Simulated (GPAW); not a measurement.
# TiO (P6_3/mmc) in GPAW: notebook

One crystal, TiO, is run at these levels: LDA; tasks: band structure, equation of state.

Everything below comes from runs of GPAW 26.7.0. Logs are shortened: lines on timing, memory, paths and dates and some standing lists are left out, and cuts for length are marked. The log counts tension as positive stress, the text compression.

### 1 Starting point

Symmetry: P6_3/mmc, No. 194, hexagonal system. Conventional cell: a = 2.852 Å, b = 2.852 Å, c = 5.568 Å, α = 90.00°, β = 90.00°, γ = 120.00°. Ti (site symmetry -6m2) is surrounded by 6 O at 2.16 Å. O (site symmetry -3m) is surrounded by 6 Ti at 2.16 Å.

The cell comes from a database or a generator and needn't be the stable form of this composition.

### 2 Band structure, LDA

File run.py:

```python
from ase import Atoms
from ase.dft.bandgap import bandgap
from ase.io import write
from ase.units import GPa
from gpaw import GPAW, PW

atoms = Atoms(['Ti', 'Ti', 'O', 'O'],
              cell=[[2.8516080131, 0.0, 0.0],
                    [-1.4258040066, 2.469564981, 0.0],
                    [0.0, 0.0, 5.567503]],
              scaled_positions=[[0.6666666667, 0.3333333333, 0.75],
                                [0.3333333333, 0.6666666667, 0.25],
                                [0.0, 0.0, 0.5],
                                [0.0, 0.0, 0.0]],
              pbc=True)

calc = GPAW(mode=PW(800),
            xc='LDA',
            kpts={'size': (7, 7, 3), 'gamma': True},
            occupations={'name': 'fermi-dirac', 'width': 0.05},
            nbands=34,
            convergence={'density': 1e-05, 'energy': 1e-05},
            maxiter=150,
            txt='gpaw.txt')
atoms.calc = calc
energy = atoms.get_potential_energy()
forces = atoms.get_forces()
stress = atoms.get_stress()
calc.write('gs.gpw')
write('result.traj', atoms)
print(f'Energy: {energy:.6f} eV')
print('Forces (eV/A):')
print(forces.round(4))
print('Stress (GPa):', (stress / GPa).round(3))
print('Fermi level:', round(calc.get_fermi_level(), 4), 'eV')
print(f'Gap: {bandgap(calc)[0]:.4f} eV, direct: {bandgap(calc, direct=True)[0]:.4f} eV')

path = atoms.cell.bandpath('GMKGALHA,LM,KH', npoints=60, eps=1e-4)
bs_calc = calc.fixed_density(kpts=path, symmetry='off', nbands=47,
                             convergence={'bands': 'CBM+6.0', 'eigenstates': 1e-6}, txt='bands.txt')
bs = bs_calc.band_structure()
bs.write('bs.json')
print(f'Gap on the path: {bandgap(bs_calc)[0]:.4f} eV')
```

Potentials or basis: the program's PAW data sets (release 1.2.1) made for this functional, pw.

The run is started by

```console
> OMP_NUM_THREADS=1 python run.py
```

gpaw.txt:

```text
__  _  _
 | _ |_)|_||  |
 |__||  | ||/\| - 26.7.0

Input parameters:
  mode=PW(ecut=800.0),
  convergence={'density': 1e-05, 'energy': 1e-05},
  kpts=MonkhorstPack(size=(7, 7, 3), gamma=True),
  maxiter=150,
  nbands=34,
  occupations=Occupations(name='fermi-dirac', width=0.05),
  xc=XC(name='LDA')

Diagonalizing LCAO Hamiltonian
Converting LCAO to pw mode

           Ti

       O
        Ti

       O

Atoms  # Å, Bohr magnetons
|   | symbol |         x |        y |        z |    initial magnetic moments |
|---|--------|-----------|----------|----------|-----------------------------|
| 0 |     Ti |  1.425804 | 0.823188 | 4.175627 | ( 0.0000,  0.0000,  0.0000) |
| 1 |     Ti | -0.000000 | 1.646377 | 1.391876 | ( 0.0000,  0.0000,  0.0000) |
| 2 |      O |  0.000000 | 0.000000 | 2.783752 | ( 0.0000,  0.0000,  0.0000) |
| 3 |      O |  0.000000 | 0.000000 | 0.000000 | ( 0.0000,  0.0000,  0.0000) |

Unit cell  # Å
| periodic |         x |        y |        z |  lengths |     angles |
|----------|-----------|----------|----------|----------|------------|
|      yes |  2.851608 | 0.000000 | 0.000000 | 2.851608 |  90.000000 |
|      yes | -1.425804 | 2.469565 | 0.000000 | 2.851608 |  90.000000 |
|      yes |  0.000000 | 0.000000 | 5.567503 | 5.567503 | 120.000000 |

Number of symmetries: 12
Symmetry operations  # r_c * U_cc + t_c -> r_c
|    | kind |            matrix            |
|----|------|------------------------------|
|  0 |  σ   |  1, 1, 0,  0,-1, 0,  0, 0, 1 |
|  1 |  S6  |  1, 1, 0, -1, 0, 0,  0, 0,-1 |
|  2 |  E   |  1, 0, 0,  0, 1, 0,  0, 0, 1 |
|  3 |  C2  |  1, 0, 0, -1,-1, 0,  0, 0,-1 |
|  4 |  C2  |  0, 1, 0,  1, 0, 0,  0, 0,-1 |
|  5 |  C3  |  0, 1, 0, -1,-1, 0,  0, 0, 1 |
|  6 |  S6  |  0,-1, 0,  1, 1, 0,  0, 0,-1 |
|  7 |  σ   |  0,-1, 0, -1, 0, 0,  0, 0, 1 |
|  8 |  σ   | -1, 0, 0,  1, 1, 0,  0, 0, 1 |
|  9 |  i   | -1, 0, 0,  0,-1, 0,  0, 0,-1 |
| 10 |  C3  | -1,-1, 0,  1, 0, 0,  0, 0, 1 |
| 11 |  C2  | -1,-1, 0,  0, 1, 0,  0, 0,-1 |

BZ-sampling:
  Number of BZ points: 147
  Number of IBZ points: 20

  Monkhorst-Pack size: [7, 7, 3]
  Monkhorst-Pack shift: [0, 0, 0]

K-points  # in reciprocal-cell coordinates
|     |                                coordinates |     weight |
|-----|--------------------------------------------|------------|
|   0 | (  0.00000000,   0.00000000,   0.00000000) | 0.00680272 |
|   1 | (  0.00000000,   0.00000000,   0.33333333) | 0.01360544 |
|   2 | (  0.14285714,   0.00000000,  -0.33333333) | 0.04081633 |
|   3 | (  0.14285714,   0.00000000,   0.00000000) | 0.04081633 |
|   4 | (  0.14285714,   0.00000000,   0.33333333) | 0.04081633 |
|   5 | (  0.28571429,  -0.14285714,   0.00000000) | 0.04081633 |
|   6 | (  0.28571429,  -0.14285714,   0.33333333) | 0.08163265 |
|   7 | (  0.28571429,   0.00000000,  -0.33333333) | 0.04081633 |
|   8 | (  0.28571429,   0.00000000,   0.00000000) | 0.04081633 |
|   9 | (  0.28571429,   0.00000000,   0.33333333) | 0.04081633 |
| ... |                                            |            |
|  19 | (  0.42857143,   0.42857143,   0.33333333) | 0.08163265 |

Plane wave coefficients: 2041
Cutoff: 800.0 eV

Spin-components: 1 (collinear spins)
Bands:           34
Projectors:      22
Spin-degeneracy: 2
Datatype:        complex128

Parallelization:
  kpt:    1
  domain: 1
  band:   1

Density:
  Valence electrons: 36.0
  Components: 1
  Grid points: [20 20 40]
  Charge: 0.0  # |e|

Potential:
  Grid points: [20 20 40]

species:
  Ti:
    name:    Titanium
    Z:       22.0
    valence: 12
    core:    10
    charge:  0.0  # [|e|]
    compensation charges:
      type: gauss
      rc: 0.38  # [Å]
      lmax: 2
    cutoffs:
      filter: 2.23  # [Å]
      core: 1.02  # [Å]
    projectors
    | kind |    occ | energy [eV] | rcut [Å] |
    |------|--------|-------------|----------|
    |   3s |  2.000 |     -62.257 |    1.270 |
    |   4s |  2.000 |      -4.593 |    1.270 |
    |   3p |  6.000 |     -38.791 |    1.058 |
    |   4p |  0.000 |      -1.536 |    1.058 |
    |   3d |  2.000 |      -4.463 |    1.058 |
    |    d |        |      22.748 |    1.058 |

    Using partial waves for Ti as LCAO basis

  O:
    name:    Oxygen
    Z:       8.0
    valence: 6
    core:    2
    charge:  0.0  # [|e|]
    compensation charges:
      type: gauss
      rc: 0.21  # [Å]
      lmax: 2
    cutoffs:
      filter: 1.17  # [Å]
      core: 0.83  # [Å]
    projectors
    | kind |    occ | energy [eV] | rcut [Å] |
    |------|--------|-------------|----------|
    |   2s |  2.000 |     -23.752 |    0.688 |
    |   2p |  4.000 |      -9.195 |    0.598 |
    |    s |        |       3.459 |    0.688 |
    |    p |        |      18.016 |    0.598 |
    |    d |        |       0.000 |    0.619 |

    Using partial waves for O as LCAO basis

Reference energy: -50403.714255  # eV

eigensolver:
  PPCG
  Converge bands: occupied
  niter=2

density mixing:
  MSR1-Mixer
  Pratt-step length: 0.05
  Maximum mixing coefficient: 0.75
  Old densities: 10
  SVD Regularization: 0.005
  Good broyden scale: 1.0
  Trust region scale: 1.0
  Backstep threshold: 4.0
  History deletion threshold: 6.0
  Fourier metric: weight=20.0, sigma=0.015

occupation numbers:
  Fermi-Dirac:
    width: 0.0500  # eV

poisson solver:
  ecut: 6400.0  # eV

xc functional:
  name: None

convergence criteria:
[... 6 lines left out ...]
|iter     | |      energy | eigst |  dens |
|---------|-|-------------|-------|-------|
|iter:   1| |  -39.351093 | +0.23 |       |
|iter:   2| |  -38.730123 | -1.89 | -1.06 |
|iter:   3| |  -37.470405 | -1.37 | -1.12 |
|iter:   4| |  -37.464444 | -3.08 | -1.64 |
|iter:   5| |  -37.470757 | -3.35 | -1.85 |
|iter:   6| |  -37.470724 | -4.41 | -2.69 |
|iter:   7| |  -37.470715c| -6.00 | -3.38 |
|iter:   8| |  -37.470717c| -7.20 | -3.99 |
|iter:   9| |  -37.470718c| -8.28c| -4.52 |
|iter:  10| |  -37.470718c| -8.92c| -5.45c|

Converged in 10 steps
Energy contributions relative to reference atoms: (reference = -50403.714255)

Energy contributions:
  Kinetic:          28.703881
  Coulomb:         -29.732740
  Zero:              0.335588
  External:          0.000000
  Xc:              -36.774173
  Entropy:          -0.006548
  Spinorbit:         0.000000
  ----------------------------
  Free energy:     -37.473993
  Extrapolated:    -37.470718

dipole moment: (-7.975158, -13.813379, -15.570764)  # |e|*Ang

Fermi level: 11.710
Eigenvalues  # (at kpt = [0.000, 0.000, 0.000])
| band index |      eig [eV] | occ [0-2] |
|------------|---------------|-----------|
|          0 |       -45.606 |     2.000 |
|        ... |               |           |
|         12 |         5.798 |     2.000 |
|         13 |         6.259 |     2.000 |
|         14 |         6.259 |     2.000 |
|         15 |         6.320 |     2.000 |
|         16 |         9.598 |     2.000 |
|         17 |        11.412 |     1.995 |
[... 8 lines left out ...]
|         26 |        14.487 |     0.000 |
|         27 |        18.054 |     0.000 |
|        ... |               |           |
|         33 |        38.025 |     0.000 |

No gap
No difference between direct/indirect transitions

Forces  # eV/Ang
|        x |        y |        z |
|----------|----------|----------|
|  0.00000 |  0.00000 |  0.00001 |  # Ti   0
|  0.00000 | -0.00000 | -0.00001 |  # Ti   1
| -0.00000 |  0.00000 |  0.00000 |  # O    2
|  0.00000 | -0.00000 |  0.00000 |  # O    3

Stress tensor  # eV/Ang^3
|        x |        y |        z |
|----------|----------|----------|
| 0.093771 | 0.000000 | 0.000000 |
| 0.000000 | 0.093771 | 0.000000 |
| 0.000000 | 0.000000 | 0.114204 |

# Writing to gs.gpw (mode='')
```

Run time: 76 s. Hardware: 1 thread of Arm Neoverse V1, shared host; peak memory 0.35 GiB.

Results:

| Quantity | Value |
| --- | --- |
| Free energy | -37.4740 eV |
| Pressure | -16.1 GPa |
| Band gap along the path | none (metal or under the smearing width) |

Stress tensor (GPa, compression positive):
```
-15.02   0.00   0.00
  0.00 -15.02   0.00
  0.00   0.00 -18.30
```

Levels at the corners of the path, in eV from the Fermi level:
```tsv
point	band 14	band 15	band 16	band 17	band 18	band 19	band 20	band 21	band 22	band 23
Γ	-5.45	-5.45	-5.39	-2.11	-0.30	-0.30	-0.01	0.67	0.67	1.24
M	-6.80	-5.93	-5.60	-2.82	-0.09	0.58	1.29	1.95	2.27	2.57
K	-7.78	-7.78	-6.43	-0.51	-0.51	1.14	1.61	1.61	1.68	2.17
Γ	-5.45	-5.45	-5.39	-2.11	-0.30	-0.30	-0.01	0.67	0.67	1.24
A	-5.72	-5.72	-5.72	-0.67	-0.67	0.54	0.54	0.54	0.54	1.84
L	-7.40	-6.25	-6.25	-1.42	-1.42	1.73	1.73	2.03	2.03	2.21
H	-7.28	-7.01	-7.01	-0.44	-0.44	1.41	1.41	1.79	1.79	1.96
A	-5.72	-5.72	-5.72	-0.67	-0.67	0.54	0.54	0.54	0.54	1.84
L	-7.40	-6.25	-6.25	-1.42	-1.42	1.73	1.73	2.03	2.03	2.21
M	-6.80	-5.93	-5.60	-2.82	-0.09	0.58	1.29	1.95	2.27	2.57
K	-7.78	-7.78	-6.43	-0.51	-0.51	1.14	1.61	1.61	1.68	2.17
H	-7.28	-7.01	-7.01	-0.44	-0.44	1.41	1.41	1.79	1.79	1.96
```

Caveat: the k mesh is coarse (spacing up to 0.38 Å⁻¹), so the values aren't converged; semilocal functionals often make such compounds metallic where correlation or magnetic order opens a gap, which also shifts bond lengths.

### 3 Equation of state, LDA

File run.py:

```python
from ase import Atoms
from ase.eos import EquationOfState
from ase.io import Trajectory
from ase.units import GPa
from gpaw import GPAW, PW

atoms = Atoms(['Ti', 'Ti', 'O', 'O'],
              cell=[[2.8516080131, 0.0, 0.0],
                    [-1.4258040066, 2.469564981, 0.0],
                    [0.0, 0.0, 5.567503]],
              scaled_positions=[[0.6666666667, 0.3333333333, 0.75],
                                [0.3333333333, 0.6666666667, 0.25],
                                [0.0, 0.0, 0.5],
                                [0.0, 0.0, 0.0]],
              pbc=True)

traj = Trajectory('eos.traj', 'w')
volumes, energies = [], []
for x in [0.94, 0.96, 0.98, 1.0, 1.02, 1.04, 1.06]:
    a = atoms.copy()
    a.set_cell(atoms.cell * x**(1 / 3), scale_atoms=True)
    calc = GPAW(mode=PW(800),
                xc='LDA',
                kpts={'size': (7, 7, 3), 'gamma': True},
                occupations={'name': 'fermi-dirac', 'width': 0.05},
                nbands=34,
                convergence={'density': 1e-05, 'energy': 1e-05},
                maxiter=150,
                txt=f'eos-{x:.2f}.txt')
    a.calc = calc
    energies.append(a.get_potential_energy(force_consistent=True))
    volumes.append(a.get_volume())
    p = -a.get_stress()[:3].mean() / GPa
    calc.write(f'eos-{x:.2f}.gpw')
    traj.write(a)
    print(f'{x:.2f} {volumes[-1]:10.4f} A^3 {energies[-1]:14.6f} eV {p:9.3f} GPa', flush=True)

v0, e0, B = EquationOfState(volumes, energies, eos='birchmurnaghan').fit()
print(f'V0 = {v0:.4f} A^3, E0 = {e0:.6f} eV, B0 = {B / GPa:.2f} GPa')
```

Potentials or basis: the program's PAW data sets (release 1.2.1) made for this functional, pw.

The run is started by

```console
> OMP_NUM_THREADS=1 python run.py
```

Run time: 3.1 min. Hardware: 1 thread of Arm Neoverse V1, shared host; peak memory 0.36 GiB.

It converged, with:

| Quantity | Value |
| --- | --- |
| Equilibrium volume | 9.18 Å³/atom (rough: see the caveat) |
| Bulk modulus at fixed shape and positions | 276 GPa (rough) |

Energy against volume, from the lowest point:
```
volume (Å³/atom)  energy (meV/atom)
           9.214               0.00
           9.410               4.60
           9.606              15.54
           9.802              32.07
           9.998              53.56
          10.194              79.53
          10.390             109.46
```

Caveat: the k mesh is coarse (spacing up to 0.38 Å⁻¹), so the values aren't converged; the minimum lies near or beyond the end of the volumes run; the cell was scaled at fixed shape and fractional positions, which overstates the stiffness of a crystal with free parameters, most of all of layers and chains.
